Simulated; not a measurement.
Point defect: Mn on a B site in BN

Level of theory: DFT PBE+D3(BJ), scalar-relativistic, plane waves, PAW. Run with 420 eV cutoff, 2×2×2 k-mesh, shifted by half a step, Gaussian smearing of 0.01 eV, collinear spin.

Host crystal, relaxed:

```
B N
1.0
     1.25306    0.72345    3.29488
    -1.25306    0.72345    3.29488
     0.00000   -1.44691    3.29488
B N
1 1
Direct
  0.99970 0.99970 0.99970
  0.33274 0.33274 0.33274
```

Supercell of 48 atoms, rows in host cell vectors: 2 -3 2; -1 -3 3; 3 -3 -1. Atoms relax at the host's cell, keeping the symmetry that the supercell leaves at the site. The cell is small, so energies carry finite-size errors of tenths of an eV. The host's Kohn–Sham gap is 4.16 eV. Charged cells are corrected for image charges with the computed static dielectric tensor (mean 5.4) and aligned with the host's potential at far atoms (alignment terms reach 0.43 eV). No band-filling term is added, and the Fermi level counts from the host's valence band top.

Defect: Mn on a B site set at (0.000, 0.000, 0.000) of the host cell. In charges +1, 0, -1 some atom moved by up to 1.2 Å, so the relaxed defect can differ in kind from the start. Before relaxation its nearest neighbours are 3 N at 1.45 Å.

| charge | over the neutral state (eV) | moment (μB) | largest move (Å) | atoms near the site |
| --- | --- | --- | --- | --- |
| +1 | -1.77 | 3.00 | 1.14 | 3 N at 1.79 Å |
| 0 | 0.00 | 2.00 | 1.21 | 3 N at 1.83 Å |
| -1 | 3.33 | 5.00 | 1.14 | 1 N at 1.92 Å, 2 N at 1.93 Å, 1 B at 2.52 Å, 2 N at 2.60 Å, 2 B at 2.60 Å |

Among the charges computed the stable one is +1 at the valence band top, changing to 0 at 1.77 eV, changing to -1 at 3.33 eV.

Wall-clock times with 48 atoms in the input, where recorded: PBE+D3(BJ) single point, 15 s on 4 threads of Arm Neoverse V1; PBE+D3(BJ) relaxation (2 runs), 2 to 2.1 min each on 4 threads of Intel Xeon 6975P-C (Granite Rapids). Launch command of the longest: `dft run input.yaml --threads 4 --pin off --max-ram 10240MiB --backend cpu --events-out ev --progress --plain --runs-dir out`. The times give a sense of scale, and aren't a controlled comparison. The machines were shared with other jobs. The program was a development build.
